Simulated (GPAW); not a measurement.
# CdS (Greenockite) (P6_3mc) in GPAW: notebook, part 2 of 2

GPAW 26.7.0.

## 4. Single point, PBE

File run.py:

```python
from ase.dft.bandgap import bandgap
from ase.io import read, write
from ase.units import GPa
from gpaw import GPAW, PW

atoms = read('CdS.xyz')

calc = GPAW(mode=PW(450),
            xc='PBE',
            kpts={'size': (6, 6, 3), 'gamma': True},
            occupations={'name': 'fermi-dirac', 'width': 0.05},
            nbands=31,
            maxiter=120,
            txt='gpaw.txt')
atoms.calc = calc
energy = atoms.get_potential_energy()
forces = atoms.get_forces()
stress = atoms.get_stress()
calc.write('gs.gpw')
write('result.traj', atoms)
print(f'Energy: {energy:.6f} eV')
print('Forces (eV/A):')
print(forces.round(4))
print('Stress (GPa):', (stress / GPa).round(3))
print('Fermi level:', round(calc.get_fermi_level(), 4), 'eV')
print(f'Gap: {bandgap(calc)[0]:.4f} eV, direct: {bandgap(calc, direct=True)[0]:.4f} eV')
```

File CdS.xyz:

```xyz
4
Lattice="4.1500000000 0.0000000000 0.0000000000 -2.0750000000 3.5940054257 0.0000000000 0.0000000000 0.0000000000 6.7370000000" Properties=species:S:1:pos:R:3 pbc="T T T"
Cd     2.0750000002      1.1980018084      3.3685000000
Cd    -0.0000000002      2.3960036173      0.0000000000
S      2.0750000002      1.1980018084      5.8948750000
S     -0.0000000002      2.3960036173      2.5263750000
```

Potentials or basis: GPAW PAW data sets (gpaw-data 1.2.1), pw.

Launch:

```bash
OMP_NUM_THREADS=1 python run.py
```

gpaw.txt:

```text
__  _  _
 | _ |_)|_||  |
 |__||  | ||/\| - 26.7.0

Input parameters:
  mode=PW(ecut=450.00000000000006),
  kpts=MonkhorstPack(size=(6, 6, 3), gamma=True),
  maxiter=120,
  nbands=31,
  occupations=Occupations(name='fermi-dirac', width=0.05),
  xc=XC(name='PBE')

Diagonalizing LCAO Hamiltonian
Converting LCAO to pw mode

            S

            Cd
        S

        Cd

Atoms  # Å, Bohr magnetons
|   | symbol |         x |        y |        z |    initial magnetic moments |
|---|--------|-----------|----------|----------|-----------------------------|
| 0 |     Cd |  2.075000 | 1.198002 | 3.368500 | ( 0.0000,  0.0000,  0.0000) |
| 1 |     Cd | -0.000000 | 2.396004 | 0.000000 | ( 0.0000,  0.0000,  0.0000) |
| 2 |      S |  2.075000 | 1.198002 | 5.894875 | ( 0.0000,  0.0000,  0.0000) |
| 3 |      S | -0.000000 | 2.396004 | 2.526375 | ( 0.0000,  0.0000,  0.0000) |

Unit cell  # Å
| periodic |         x |        y |        z |  lengths |     angles |
|----------|-----------|----------|----------|----------|------------|
|      yes |  4.150000 | 0.000000 | 0.000000 | 4.150000 |  90.000000 |
|      yes | -2.075000 | 3.594005 | 0.000000 | 4.150000 |  90.000000 |
|      yes |  0.000000 | 0.000000 | 6.737000 | 6.737000 | 120.000000 |

Number of symmetries: 6
Symmetry operations  # r_c * U_cc + t_c -> r_c
|   | kind |            matrix            |
|---|------|------------------------------|
| 0 |  σ   |  1, 1, 0,  0,-1, 0,  0, 0, 1 |
| 1 |  E   |  1, 0, 0,  0, 1, 0,  0, 0, 1 |
| 2 |  C3  |  0, 1, 0, -1,-1, 0,  0, 0, 1 |
| 3 |  σ   |  0,-1, 0, -1, 0, 0,  0, 0, 1 |
[... 132 lines left out ...]
maximum number of iterations: 120

SCF iterations
|iter     | |      energy | eigst |  dens |
|---------|-|-------------|-------|-------|
|iter:   1| |  -13.623238 | -0.50 |       |
|iter:   2| |  -13.395651 | -2.18 | -1.12 |
|iter:   3| |  -12.601959 | -1.38 | -1.16 |
|iter:   4| |  -12.598163 | -3.30 | -1.73 |
|iter:   5| |  -12.597370c| -3.69 | -2.16 |
|iter:   6| |  -12.597448c| -5.06 | -2.94 |
|iter:   7| |  -12.597460c| -6.30 | -3.50 |
|iter:   8| |  -12.597459c| -7.33 | -4.38c|
|iter:   9| |  -12.597459c| -7.69c| -4.73c|

Converged in 9 steps
Energy contributions relative to reference atoms: (reference = -326061.476468)

Energy contributions:
  Kinetic:          37.224389
  Coulomb:         -33.673635
  Zero:              0.281091
  External:          0.000000
  Xc:              -16.429304
  Entropy:          -0.000000
  Spinorbit:         0.000000
  ----------------------------
  Free energy:     -12.597460
  Extrapolated:    -12.597459

dipole moment: (-0.000005, -0.000019, -18.973912)  # |e|*Ang

Fermi level: 4.079
Eigenvalues  # (at kpt = [0.000, 0.000, 0.000])
| band index |      eig [eV] | occ [0-2] |
|------------|---------------|-----------|
|          0 |        -8.846 |     2.000 |
|        ... |               |           |
|         10 |        -3.653 |     2.000 |
|         11 |        -3.319 |     2.000 |
|         12 |        -0.882 |     2.000 |
|         13 |         2.701 |     2.000 |
|         14 |         2.701 |     2.000 |
|         15 |         3.422 |     2.000 |
[... 8 lines left out ...]
|         24 |        10.995 |     0.000 |
|         25 |        11.131 |     0.000 |
|        ... |               |           |
|         30 |        15.012 |     0.000 |

Gap: 1.178 eV
Transition (v -> c):
  (s=0, k=0, n=17, [0.00, 0.00, 0.00]) -> (s=0, k=0, n=18, [0.00, 0.00, 0.00])
No difference between direct/indirect transitions

Forces  # eV/Ang
|        x |       y |        z |
|----------|---------|----------|
|  0.00000 | 0.00000 | -0.06687 |  # Cd   0
|  0.00000 | 0.00000 | -0.06727 |  # Cd   1
| -0.00000 | 0.00000 |  0.06678 |  # S    2
|  0.00000 | 0.00000 |  0.06698 |  # S    3

Stress tensor  # eV/Ang^3
|         x |         y |         z |
|-----------|-----------|-----------|
| -0.004946 |  0.000000 |  0.000000 |
| -0.000000 | -0.004946 | -0.000000 |
|  0.000000 | -0.000000 | -0.008928 |

# Writing to gs.gpw (mode='')
```

stdout:

```text
Energy: -12.597459 eV
Forces (eV/A):
[[ 0.      0.     -0.0669]
 [ 0.      0.     -0.0673]
 [-0.      0.      0.0668]
 [ 0.      0.      0.067 ]]
Stress (GPa): [-0.793 -0.793 -1.43  -0.     0.     0.   ]
Fermi level: 4.0787 eV
Gap: 1.1775 eV, direct: 1.1775 eV
```

What came out:

| Item | Value |
| --- | --- |
| Free energy | -12.5975 eV |
| Pressure | 1.0 GPa |
| Largest force | 0.067 eV/Å |
| Band gap on the k mesh | 1.18 eV, direct |

Forces on the atoms (eV/Å):
```
Cd   0.000  0.000 -0.067
Cd   0.000  0.000 -0.067
S    0.000  0.000  0.067
S    0.000  0.000  0.067
```

Stress tensor (GPa, compression positive):
```
0.79 0.00 0.00
0.00 0.79 0.00
0.00 0.00 1.43
```

Levels at points of the mesh, in eV from the valence-band top:
```
           k point  band 14  band 15  band 16  band 17  band 18  band 19  band 20  band 21  band 22  band 23
(0.00, 0.00, 0.00)    -0.76    -0.76    -0.04     0.00     0.00     1.18     2.77     6.42     6.42     6.75
(0.50, 0.50, 0.00)    -3.48    -2.63    -1.86    -1.29    -0.73     3.69     3.88     5.10     6.35     6.96
```

Caveat: the cutoff is short for stress and forces, so pressures can be off by a GPa or more.

## 5. Summary

| task | level | potentials or basis | cell | cutoff (eV) | maxiter | optimizer | fmax | max steps | target pressure | gap on the mesh (eV) | pressure (GPa) | largest force (eV/Å) |
| --- | --- | --- | --- | --- | --- | --- | --- | --- | --- | --- | --- | --- |
| relaxation of cell and atoms | PBEsol | PAW data sets generated in the run's folder for this functional, pw | relaxed to 20 GPa | 600 | 150 | BFGS | 0.02 eV/Å | 60 | 20 GPa | 1.47 | 20.0 | 0.02 |
| relaxation of cell and atoms | PBEsol | PAW data sets generated in the run's folder for this functional, pw | relaxed to 30 GPa | 600 | 150 | BFGS | 0.02 eV/Å | 60 | 30 GPa | 0.90 | 29.9 | - |
| single point | PBE | GPAW PAW data sets (gpaw-data 1.2.1), pw | as given | 450 | 120 | - | - | - | - | 1.18 | 1.0 | 0.07 |

Alike in all rows: no spin polarisation; k mesh 6 × 6 × 3; smearing fermi-dirac 0.05 eV.

Caveats: the real-space grid changes only in steps as the cell moves (some runs); the cutoff is short for stress and forces, so pressures can be off by a GPa or more (some runs).

Absolute energies hang on the potentials; compare differences alone.

## 6. How close it comes

Step 4. A measured gap of CdS is 2.5809 eV (quoted in “Isotope dependence of band-gap energy”, 2008, arxiv:0807.2152); the calculated 1.18 eV misses it by -1.40 eV. So large a miss can be the level of theory's own, or it may mean another phase, state or a wrong row. Spin-orbit coupling on Cd is left out. The value is that of PBE, without temperature or zero-point motion. Semilocal functionals fall short of measured gaps as a rule.
